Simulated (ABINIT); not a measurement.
Set up this calculation in ABINIT 10.8.3 (patched build), as the native input.

| Quantity | Value |
| --- | --- |
| Task | single point |
| Functional | PBEsol |
| Potentials or basis | JTH PAW PBE v2.0 |
| Cutoff | 463 eV |
| k mesh | 4 × 4 × 4 |
| Occupations | fermi-dirac, width 0.05 eV |
| Spin | no spin polarisation |
| Fine-grid cutoff | 925.187 eV |
| Exchange and correlation inside the PAW spheres | full angular mesh (pawxcdev 0, this build's default; the released program takes 1) |

Crystal: TlBiSe2.

```xyz
4
Lattice="2.1412 1.2362 7.5850 -2.1412 1.2362 7.5850 0.0000 -2.4724 7.5850" Properties=species:S:1:pos:R:3 pbc="T T T"
Bi    0.0000    0.0000    0.0000
Tl    0.0000    0.0000   11.3775
Se    0.0000    0.0000    5.9435
Se    0.0000    0.0000   16.8114
```

The cell comes from a database or a generator and needn't be the stable form of this composition.

The input as run:

run.abi

```
# Pseudopotentials
pp_dirpath "./"
pseudos "Bi.GGA_PBE-JTH.xml, Tl.GGA_PBE-JTH.xml, Se.GGA_PBE-JTH.xml"

# Structure
acell 7.9777635285 7.9777635285 7.9777635285 Angstrom
rprim
     0.2683915353     0.1549559251     0.9507652944
    -0.2683915353     0.1549559251     0.9507652944
     0.0000000000    -0.3099118503     0.9507652944
ntypat 3
znucl 83 81 34
natom 4
typat 1 2 3 3
xred
     0.0000000000     0.0000000000     0.0000000000
     0.5000000000     0.5000000000     0.5000000000
     0.2611963700     0.2611963700     0.2611963700
     0.7388036300     0.7388036300     0.7388036300

# Plane-wave basis
ecut 17.0
pawecutdg 34.0

# k points
kptopt 1
ngkpt 4 4 4
nshiftk 1
shiftk 0.0 0.0 0.0

# Exchange and correlation
ixc -116133

# Bands and occupations
nband 24
occopt 3
tsmear 0.00183747

# SCF cycle
nstep 100
tolvrs 1.0e-9

# Output
iomode 3
prtwf 0
prteig 0
prtebands 0
enunit 1
prtden 1
prtvha 1
prtvclmb 1
prtpot 1
```

Potentials or basis: JTH PAW PBE v2.0.

Command:

```console
$ abinit run.abi > log 2>&1
```

Results of the run:

The largest force is 0.075 eV/Å and the band gap on the k mesh is 0.14 eV, direct. The valence electrons inside the program's atomic spheres are Bi 12.04; Tl 10.68; Se 3.88.

Caveat: the k mesh is coarse (spacing up to 0.43 Å⁻¹), so the values aren't converged; the PAW data sets were made with another functional, which shifts forces and pressure a little; spin-orbit coupling is left out, which as a rule narrows the gap of such compounds by several tenths of an eV.

Wall time 110 s on 1 thread of Arm Neoverse V1 (shared host), peak memory 0.32 GiB.
